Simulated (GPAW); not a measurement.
# NbRu (Pm-3m) in GPAW: optical spectrum with PBE

Aim: the optical spectrum of NbRu with PBE.

Everything below comes from runs of GPAW 26.7.0. Logs are shortened: lines on timing, memory, paths and dates and some standing lists are left out, and cuts for length are marked. The log counts tension as positive stress, the text compression.

### 1 The structure

The structure is cubic, space group Pm-3m (No. 221). The conventional cell has a = 3.119 Å, b = 3.119 Å, c = 3.119 Å, α = 90.00°, β = 90.00°, γ = 90.00°. Ru (site symmetry m-3m) has 8 Nb at 2.70 Å as nearest neighbours. Nb (site symmetry m-3m) is surrounded by 8 Ru at 2.70 Å.

### 2 Optical spectrum, PBE

File run.py:

```python
from ase.dft.bandgap import bandgap
from ase.io import read, write
from gpaw import GPAW, PW
from gpaw.response.df import DielectricFunction

atoms = read('POSCAR')

calc = GPAW(mode=PW(500),
            xc='PBE',
            kpts={'size': (7, 7, 7), 'gamma': True},
            occupations={'name': 'fermi-dirac', 'width': 0.05},
            nbands=28,
            convergence={'density': 1e-06},
            maxiter=150,
            txt='gpaw.txt')
atoms.calc = calc
energy = atoms.get_potential_energy()
calc.write('gs.gpw')
write('result.traj', atoms)
print(f'Energy: {energy:.6f} eV')
print('Fermi level:', round(calc.get_fermi_level(), 4), 'eV')
print(f'Gap: {bandgap(calc)[0]:.4f} eV, direct: {bandgap(calc, direct=True)[0]:.4f} eV')

dense = calc.fixed_density(kpts={'size': (21, 21, 21), 'gamma': True},
                           nbands=41, convergence={'bands': 35, 'eigenstates': 1e-7},
                           update_fermi_level=True, txt='dense.txt')
dense.write('dense.gpw', mode='all')

df = DielectricFunction('dense.gpw', frequencies={'type': 'nonlinear', 'domega0': 0.05, 'omega2': 10},
                        eta=0.1, ecut=50, nbands=35, rate='eta', txt='df.txt')
for direction in ['x']:
    df.get_dielectric_function(xc='RPA', direction=direction, filename=f'df_{direction}.csv')
```

File POSCAR:

```
NbRu
1.0
    3.1190021702      0.0000000000      0.0000000000
    0.0000000000      3.1190021702      0.0000000000
    0.0000000000      0.0000000000      3.1190021702
Ru Nb
1 1
Direct
    0.5000000000      0.5000000000      0.5000000000
    0.0000000000      0.0000000000      0.0000000000
```

Potentials or basis: GPAW PAW data sets (gpaw-data 1.2.1), pw.

The run is started by

```bash
OMP_NUM_THREADS=1 python run.py
```

gpaw.txt:

```text
__  _  _
 | _ |_)|_||  |
 |__||  | ||/\| - 26.7.0

Input parameters:
  mode=PW(ecut=500.0),
  convergence={'density': 1e-06},
  kpts=MonkhorstPack(size=(7, 7, 7), gamma=True),
  maxiter=150,
  nbands=28,
  occupations=Occupations(name='fermi-dirac', width=0.05),
  xc=XC(name='PBE')

Diagonalizing LCAO Hamiltonian
Converting LCAO to pw mode
   .-------.
  /|       |
 * |       |
 | |  Ru   |
 | .-------.
 |/       /
 Nb------*

Atoms  # Å, Bohr magnetons
|   | symbol |        x |        y |        z |    initial magnetic moments |
|---|--------|----------|----------|----------|-----------------------------|
| 0 |     Ru | 1.559501 | 1.559501 | 1.559501 | ( 0.0000,  0.0000,  0.0000) |
| 1 |     Nb | 0.000000 | 0.000000 | 0.000000 | ( 0.0000,  0.0000,  0.0000) |

Unit cell  # Å
| periodic |        x |        y |        z |  lengths |    angles |
|----------|----------|----------|----------|----------|-----------|
|      yes | 3.119002 | 0.000000 | 0.000000 | 3.119002 | 90.000000 |
|      yes | 0.000000 | 3.119002 | 0.000000 | 3.119002 | 90.000000 |
|      yes | 0.000000 | 0.000000 | 3.119002 | 3.119002 | 90.000000 |

Number of symmetries: 48
Symmetry operations  # r_c * U_cc + t_c -> r_c
|    | kind |            matrix            |
|----|------|------------------------------|
|  0 |  E   |  1, 0, 0,  0, 1, 0,  0, 0, 1 |
|  1 |  σ   |  1, 0, 0,  0, 1, 0,  0, 0,-1 |
|  2 |  σ   |  1, 0, 0,  0, 0, 1,  0, 1, 0 |
|  3 |  C4  |  1, 0, 0,  0, 0, 1,  0,-1, 0 |
|  4 |  C4  |  1, 0, 0,  0, 0,-1,  0, 1, 0 |
|  5 |  σ   |  1, 0, 0,  0, 0,-1,  0,-1, 0 |
|  6 |  σ   |  1, 0, 0,  0,-1, 0,  0, 0, 1 |
|  7 |  C2  |  1, 0, 0,  0,-1, 0,  0, 0,-1 |
|  8 |  σ   |  0, 1, 0,  1, 0, 0,  0, 0, 1 |
|  9 |  C2  |  0, 1, 0,  1, 0, 0,  0, 0,-1 |
| 10 |  C3  |  0, 1, 0,  0, 0, 1,  1, 0, 0 |
| 11 |  S6  |  0, 1, 0,  0, 0, 1, -1, 0, 0 |
| 12 |  S6  |  0, 1, 0,  0, 0,-1,  1, 0, 0 |
| 13 |  C3  |  0, 1, 0,  0, 0,-1, -1, 0, 0 |
| 14 |  C4  |  0, 1, 0, -1, 0, 0,  0, 0, 1 |
| 15 |  S4  |  0, 1, 0, -1, 0, 0,  0, 0,-1 |
| 16 |  C3  |  0, 0, 1,  1, 0, 0,  0, 1, 0 |
| 17 |  S6  |  0, 0, 1,  1, 0, 0,  0,-1, 0 |
| 18 |  σ   |  0, 0, 1,  0, 1, 0,  1, 0, 0 |
| 19 |  C4  |  0, 0, 1,  0, 1, 0, -1, 0, 0 |
| 20 |  C2  |  0, 0, 1,  0,-1, 0,  1, 0, 0 |
| 21 |  S4  |  0, 0, 1,  0,-1, 0, -1, 0, 0 |
| 22 |  S6  |  0, 0, 1, -1, 0, 0,  0, 1, 0 |
| 23 |  C3  |  0, 0, 1, -1, 0, 0,  0,-1, 0 |
| 24 |  S6  |  0, 0,-1,  1, 0, 0,  0, 1, 0 |
| 25 |  C3  |  0, 0,-1,  1, 0, 0,  0,-1, 0 |
| 26 |  C4  |  0, 0,-1,  0, 1, 0,  1, 0, 0 |
| 27 |  σ   |  0, 0,-1,  0, 1, 0, -1, 0, 0 |
| 28 |  S4  |  0, 0,-1,  0,-1, 0,  1, 0, 0 |
| 29 |  C2  |  0, 0,-1,  0,-1, 0, -1, 0, 0 |
| 30 |  C3  |  0, 0,-1, -1, 0, 0,  0, 1, 0 |
| 31 |  S6  |  0, 0,-1, -1, 0, 0,  0,-1, 0 |
| 32 |  C4  |  0,-1, 0,  1, 0, 0,  0, 0, 1 |
| 33 |  S4  |  0,-1, 0,  1, 0, 0,  0, 0,-1 |
| 34 |  S6  |  0,-1, 0,  0, 0, 1,  1, 0, 0 |
| 35 |  C3  |  0,-1, 0,  0, 0, 1, -1, 0, 0 |
| 36 |  C3  |  0,-1, 0,  0, 0,-1,  1, 0, 0 |
| 37 |  S6  |  0,-1, 0,  0, 0,-1, -1, 0, 0 |
| 38 |  σ   |  0,-1, 0, -1, 0, 0,  0, 0, 1 |
| 39 |  C2  |  0,-1, 0, -1, 0, 0,  0, 0,-1 |
| 40 |  σ   | -1, 0, 0,  0, 1, 0,  0, 0, 1 |
| 41 |  C2  | -1, 0, 0,  0, 1, 0,  0, 0,-1 |
| 42 |  C2  | -1, 0, 0,  0, 0, 1,  0, 1, 0 |
| 43 |  S4  | -1, 0, 0,  0, 0, 1,  0,-1, 0 |
| 44 |  S4  | -1, 0, 0,  0, 0,-1,  0, 1, 0 |
| 45 |  C2  | -1, 0, 0,  0, 0,-1,  0,-1, 0 |
| 46 |  C2  | -1, 0, 0,  0,-1, 0,  0, 0, 1 |
| 47 |  i   | -1, 0, 0,  0,-1, 0,  0, 0,-1 |

BZ-sampling:
  Number of BZ points: 343
  Number of IBZ points: 20

  Monkhorst-Pack size: [7, 7, 7]
  Monkhorst-Pack shift: [0, 0, 0]

K-points  # in reciprocal-cell coordinates
|     |                                coordinates |     weight |
|-----|--------------------------------------------|------------|
|   0 | (  0.00000000,   0.00000000,   0.00000000) | 0.00291545 |
|   1 | (  0.14285714,   0.00000000,   0.00000000) | 0.01749271 |
|   2 | (  0.14285714,   0.14285714,   0.00000000) | 0.03498542 |
|   3 | (  0.14285714,   0.14285714,   0.14285714) | 0.02332362 |
|   4 | (  0.28571429,   0.00000000,   0.00000000) | 0.01749271 |
|   5 | (  0.28571429,   0.14285714,   0.00000000) | 0.06997085 |
|   6 | (  0.28571429,   0.14285714,   0.14285714) | 0.06997085 |
|   7 | (  0.28571429,   0.28571429,   0.00000000) | 0.03498542 |
|   8 | (  0.28571429,   0.28571429,   0.14285714) | 0.06997085 |
|   9 | (  0.28571429,   0.28571429,   0.28571429) | 0.02332362 |
| ... |                                            |            |
|  19 | (  0.42857143,   0.42857143,   0.42857143) | 0.02332362 |

Plane wave coefficients: 784
Cutoff: 500.0 eV

Spin-components: 1 (collinear spins)
Bands:           28
Projectors:      12
Spin-degeneracy: 2
Datatype:        complex128

Parallelization:
  kpt:    1
  domain: 1
  band:   1

Density:
  Valence electrons: 29.0
  Components: 1
  Grid points: [18 18 18]
  Charge: 0.0  # |e|

Potential:
  Grid points: [18 18 18]

species:
  Ru:
    name:    Ruthenium
    Z:       44.0
    valence: 16
    core:    28
    charge:  0.0  # [|e|]
    compensation charges:
      type: gauss
      rc: 0.39  # [Å]
      lmax: 2
    cutoffs:
      filter: 2.16  # [Å]
      core: 1.30  # [Å]
    projectors
    | kind |    occ | energy [eV] | rcut [Å] |
    |------|--------|-------------|----------|
    |   4s |  2.000 |     -76.316 |    1.281 |
    |   5s |  1.000 |      -4.236 |    1.281 |
    |   4p |  6.000 |     -46.423 |    1.286 |
    |   5p |  0.000 |      -0.913 |    1.286 |
    |   4d |  7.000 |      -5.203 |    1.254 |
    |    d |        |      22.008 |    1.254 |

    Using partial waves for Ru as LCAO basis

  Nb:
    name:    Niobium
    Z:       41.0
    valence: 13
    core:    28
    charge:  0.0  # [|e|]
    compensation charges:
      type: gauss
      rc: 0.40  # [Å]
      lmax: 2
    cutoffs:
      filter: 2.35  # [Å]
      core: 1.51  # [Å]
    projectors
    | kind |    occ | energy [eV] | rcut [Å] |
    |------|--------|-------------|----------|
    |   4s |  2.000 |     -58.361 |    1.323 |
    |   5s |  1.000 |      -3.980 |    1.323 |
    |   4p |  6.000 |     -34.526 |    1.323 |
    |   5p |  0.000 |      -1.111 |    1.323 |
    |   4d |  4.000 |      -3.041 |    1.244 |
    |    d |        |      24.171 |    1.244 |

    Using partial waves for Nb as LCAO basis

Reference energy: -227151.272772  # eV

eigensolver:
  PPCG
  Converge bands: occupied
  niter=2

density mixing:
  MSR1-Mixer
  Pratt-step length: 0.05
  Maximum mixing coefficient: 0.75
  Old densities: 10
  SVD Regularization: 0.005
  Good broyden scale: 1.0
  Trust region scale: 1.0
  Backstep threshold: 4.0
  History deletion threshold: 6.0
  Fourier metric: weight=20.0, sigma=0.015

occupation numbers:
  Fermi-Dirac:
    width: 0.0500  # eV

poisson solver:
  ecut: 4000.0  # eV

xc functional:
  name: PBE with 2 nearest neighbor stencil

convergence criteria:
- Maximum integral of absolute [dens]ity change: 1e-06 electrons / valence electron
- Maximum [total energy] change in last 3 cyles: 0.0005 eV / valence electron
- Maximum integral of absolute [eigenst]ate change: 4e-08 eV^2 / valence electron
maximum number of iterations: 150

SCF iterations
|iter     | |      energy | eigst |  dens |
|---------|-|-------------|-------|-------|
|iter:   1| |  -21.515748 | +0.11 |       |
|iter:   2| |  -21.264774 | -2.61 | -1.05 |
|iter:   3| |  -20.315751 | -1.58 | -1.09 |
|iter:   4| |  -20.521002 | -2.09 | -1.42 |
|iter:   5| |  -20.121572 | -2.64 | -1.31 |
|iter:   6| |  -20.120901 | -4.39 | -2.12 |
|iter:   7| |  -20.120938c| -4.32 | -2.44 |
|iter:   8| |  -20.120953c| -6.54 | -3.53 |
|iter:   9| |  -20.120964c| -7.15 | -3.98 |
|iter:  10| |  -20.120964c| -8.53c| -5.24 |
|iter:  11| |  -20.120964c| -9.12c| -5.61 |
|iter:  12| |  -20.120964c|-10.28c| -6.36c|

Converged in 12 steps
Energy contributions relative to reference atoms: (reference = -227151.272772)

Energy contributions:
  Kinetic:           4.543384
  Coulomb:         -11.633151
  Zero:             -0.274628
  External:          0.000000
  Xc:              -12.747174
  Entropy:          -0.018791
  Spinorbit:         0.000000
  ----------------------------
  Free energy:     -20.130359
  Extrapolated:    -20.120964

dipole moment: (-11.420360, -11.420360, -11.420360)  # |e|*Ang

Fermi level: 13.686
Eigenvalues  # (at kpt = [0.000, 0.000, 0.000])
| band index |      eig [eV] | occ [0-2] |
|------------|---------------|-----------|
|          0 |       -59.481 |     2.000 |
|        ... |               |           |
|          6 |       -17.718 |     2.000 |
|          7 |       -17.718 |     2.000 |
|          8 |         5.970 |     2.000 |
|          9 |         7.611 |     2.000 |
|         10 |         7.611 |     2.000 |
|         11 |        11.272 |     2.000 |
[... 8 lines left out ...]
|         20 |        22.517 |     0.000 |
|         21 |        22.517 |     0.000 |
|        ... |               |           |
|         27 |        33.625 |     0.000 |

No gap
No difference between direct/indirect transitions
# Writing to gs.gpw (mode='')
```

stdout:

```text
Energy: -20.120964 eV
Fermi level: 13.6862 eV
Gap: 0.0000 eV, direct: 0.0000 eV
```

Run time: 3.9 min. Hardware: 1 thread of Arm Neoverse V2, shared host; peak memory 0.52 GiB.

Results:

```
Free energy            : -20.1304 eV
Band gap on the k mesh : none (metal or under the smearing width)
```

Dielectric function (mean over the directions given):
```tsv
energy (eV)	real part	imaginary part
0.41	-111.78	205.83
0.77	-50.41	55.32
1.26	-9.27	28.16
1.77	3.69	22.01
2.30	7.59	30.37
2.79	-2.83	24.25
3.17	-3.57	19.95
3.69	-2.52	19.90
4.16	-6.71	18.66
4.65	-4.46	14.64
5.16	-7.61	14.16
5.68	-8.87	10.63
6.07	-8.32	6.67
6.55	-6.13	5.24
7.04	-6.33	4.68
7.55	-5.23	2.92
8.07	-3.94	1.77
8.43	-3.09	1.61
8.89	-2.22	1.54
9.47	-1.86	1.29
9.96	-1.23	1.10
10.46	-0.33	1.13
10.88	-0.16	1.59
11.31	-0.08	1.58
11.85	0.05	1.83
12.30	0.13	2.08
12.77	-0.11	2.11
13.36	-0.36	2.07
13.72	-0.13	1.91
14.22	-0.26	1.82
14.73	-0.18	1.74
15.26	-0.13	1.72
15.80	-0.24	1.67
16.36	-0.10	1.63
16.78	-0.14	1.79
17.36	-0.41	1.57
17.96	-0.19	1.58
18.58	-0.49	1.60
19.22	-0.73	1.10
19.87	-0.45	0.74
```

Caveat: the intraband term hangs on this k mesh; the long-wavelength limit can be off by several per cent where d states take part; independent-particle spectra lack excitons.
